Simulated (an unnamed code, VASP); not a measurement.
CaF2: VASP beside the unnamed code

```xyz
3
Lattice="3.6989 0.0000 0.0000 0.0000 3.6989 0.0000 0.0000 0.0000 2.9820" Properties=species:S:1:pos:R:3 pbc="T T T"
Ca    0.0000    0.0000    1.4910
F     1.8494    0.0000    0.0000
F     0.0000    1.8494    0.0000
```

Change from the starting cell: volume scaled by 0.96.

Alike in both runs: task single point; functional PBE; k mesh 7 × 7 × 9; occupations fermi-dirac, width 0.05 eV; no spin polarisation.

|  | VASP | unnamed code |
| --- | --- | --- |
| version | VASP 6.6.1 | unnamed code |
| potentials or method | VASP PAW PBE potentials, release 64 (Ca_sv, F) | unnamed-code PAW |
| plane-wave cutoff (eV) | 520 | 420 |
| valence electrons in the cell | 24 | 24 |

|  | VASP | unnamed code | unnamed code less VASP |
| --- | --- | --- | --- |
| gap on the k mesh at the Fermi level (eV) | 5.21 | 5.22 | +0.014 |
| least direct gap on the mesh (eV) | 5.76 | 5.78 | +0.013 |
| pressure (GPa) | 3.4 | 3.1 | -0.26 |
| largest component of the traceless stress (GPa) | 0.28 | 0.13 | -0.155 |

Caveats: an odd mesh through Γ misses points on the zone boundary, where band edges often lie (VASP); odd divisions of the mesh miss points on the zone boundary, where band edges often lie, so the gap on the mesh can be too wide (unnamed code); the pressure holds a Pulay correction of +0.6 GPa for the finite cutoff (unnamed code).

Run times:

|  | VASP | unnamed code |
| --- | --- | --- |
| wall time | not given | 0.93 s |
| run on | 1 core | 2 threads |
| processor | Intel Xeon Platinum 8488C (Sapphire Rapids) | Intel Xeon 6975P-C (Granite Rapids) |
| launch command | `mpirun -np 1 vasp_std > vasp.out` | `dft run input.yaml --threads 2 --pin off --max-ram 5120MiB --backend cpu --events-out ev --progress --plain --runs-dir out` |

Each time is that of a single run on a host shared with other jobs, which can slow it. A run may also have computed things that aren't shown. The unnamed code was a development build.
